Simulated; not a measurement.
CsI under pressure

Theory: DFT LDA, scalar-relativistic, plane waves, PAW. Cutoff 420 eV, 6×6×6 k-points (Γ-centred), fixed occupations. No spin polarisation. Phonons by linear response, acoustic sum rule imposed.

The cell, relaxed at this level:
```
CELL_PARAMETERS angstrom
0.00000 3.72909 3.72909
3.72909 0.00000 3.72909
3.72909 3.72909 0.00000
ATOMIC_POSITIONS crystal
Cs 0.00000 0.00000 0.00000
I 0.50000 0.50000 0.50000
```

Optical modes at Γ (cm⁻¹) at zero pressure: 72.

Question: Under hydrostatic pressure the same modes lie at 170 cm⁻¹. What is the pressure, and how much has the cell shrunk?

Answer: 30 GPa; the volume is 42.2 % smaller.

This rock-salt form isn't the usual stable structure of the compound at low pressure.

Run times: of two timed runs behind this (LDA phonon), the shorter took 42 s of wall time and the longer 63 s, on one thread (processor not recorded). The program was a development build.
